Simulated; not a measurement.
Input and command of a calculation (plane waves; scalar-relativistic PAW potentials unless the input names others):

```yaml
crystal:
  lattice:
    - [3.1222173334, -1.737646168, -0.4011268349]
    - [3.1222173334, 1.737646168, -0.4011268349]
    - [-2.9783031928, 0.0, 6.2801799375]
  atoms:
    - { symbol: Pb, position: [-1.38783e-05, -1.38783e-05, 0.2499432073] }
    - { symbol: Pb, position: [1.0000138783, 1.0000138783, 0.7500567927] }
basis:
  ecutwfc: 420
kpoints:
  mp_grid: { grid: [12, 12, 6] }
hamiltonian:
  xc: PBE-sol
scf:
  occupations: { method: gaussian, width: 0.1 }
  max_iter: 60
output:
  forces: true
  eigenvalues: true
  stress: true
```

```bash
dft run input.yaml --threads 2 --pin off --max-ram 5120MiB --backend cpu --events-out ev --progress --plain --runs-dir out
```

Will this input run?

The program refuses it, because of an unknown functional (hamiltonian.xc: "pbe" → "PBE-sol"; the functional meant is spelt pbesol). With the sound run's settings it is accepted.

Abridged log:
```
Error: YAML parse error: error: line 14 column 7: hamiltonian.xc: unknown variant `PBE-sol`, expected one of `lda`, `lda-pw`, `pw92`, `pbe`, `pbesol`, `rpbe`, `revpbe`, `blyp`, `pbe0`, `revpbe0`, `b3lyp`, `b3lyp5`, `hse06`, `wpbeh`, `hiss`, `lc_wpbe`, `cam_b3lyp`, `hf`, `r2scan`, `r2scanh`, `r2scan0`, `r2scan50`
  --> <input>:14:7
   |
12 |   mp_grid: { grid: [12, 12, 6] }
13 | hamiltonian:
14 |   xc: PBE-sol
   |       ^ hamiltonian.xc: unknown variant `PBE-sol`, expected one of `lda`, `lda-pw`, `pw92`, `pbe`, `pbesol`, `rpbe`, `revpbe`, `blyp`, `pbe0`, `revpbe0`, `b3lyp`, `b3lyp5`, `hse06`, `wpbeh`, `hiss`, `lc_wpbe`, `cam_b3lyp`, `hf`, `r2scan`, `r2scanh`, `r2scan0`, `r2scan50`
15 | scf:
16 |   occupations: { method: gaussian, width: 0.1 }
   |
```